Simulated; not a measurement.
YSb:

```
CELL_PARAMETERS angstrom
0.00000 3.09500 3.09500
3.09500 0.00000 3.09500
3.09500 3.09500 0.00000
ATOMIC_POSITIONS crystal
Sb 0.00000 0.00000 0.00000
Y 0.50000 0.50000 0.50000
```

```yaml
Program: an electronic-structure code
Task: relaxation of cell and atoms
Functional: RPBE
Potentials_or_basis: built-in PAW
Cutoff: "420 eV (not typed: the program's choice for these potentials)"
k_mesh: 8 × 8 × 8
Occupations: fermi-dirac, width 0.05 eV
Spin: no spin polarisation
```

At the start: volume 29.65 Å³/atom.

Question: How do energy, volume and symmetry change on relaxing?

Answer: It ends after 5 steps and the volume is 30.71 Å³/atom (+3.6 %); space group Fm-3m (No. 225, to 0.05 Å).

Step by step:
| step | energy change (eV) | largest force (eV/Å) | volume (Å³) |
| --- | --- | --- | --- |
| 1 | 0.0000 | 0.0000 | 59.29 |
| 2 | -0.0066 | 0.0000 | 62.96 |
| 3 | -0.0133 | 0.0000 | 61.50 |
| 4 | -0.0134 | 0.0000 | 61.42 |
| 5 | -0.0136 | 0.0000 | 61.42 |

Final structure:
```cif
data_structure
_symmetry_space_group_name_H-M 'P 1'
_symmetry_Int_Tables_number 1
_cell_length_a 4.4286
_cell_length_b 4.4286
_cell_length_c 4.4286
_cell_angle_alpha 60.000
_cell_angle_beta 60.000
_cell_angle_gamma 60.000
_cell_volume 61.42
loop_
_atom_site_label
_atom_site_type_symbol
_atom_site_fract_x
_atom_site_fract_y
_atom_site_fract_z
_atom_site_occupancy
Sb1 Sb 0.00000 0.00000 0.00000 1
Y1 Y 0.50000 0.50000 0.50000 1
```

Caveat: the plane-wave basis is chosen anew once the cell has moved, so the energies of steps on either side of that aren't comparable; the PAW data sets come from PBE, with cores solved anew for the run's functional, which leaves a small shift of forces and pressure.

Time and hardware: the RPBE cell relaxation behind this (2 atoms in its input) took 7.6 s (wall time) on 2 threads of Arm Neoverse V1, with a peak memory of 0.35 GiB. Command: `dft run input.yaml --threads 2 --pin off --max-ram 5632MiB --backend cpu --events-out ev --progress --plain --runs-dir out`. The host was shared with other jobs. The program was a development build.
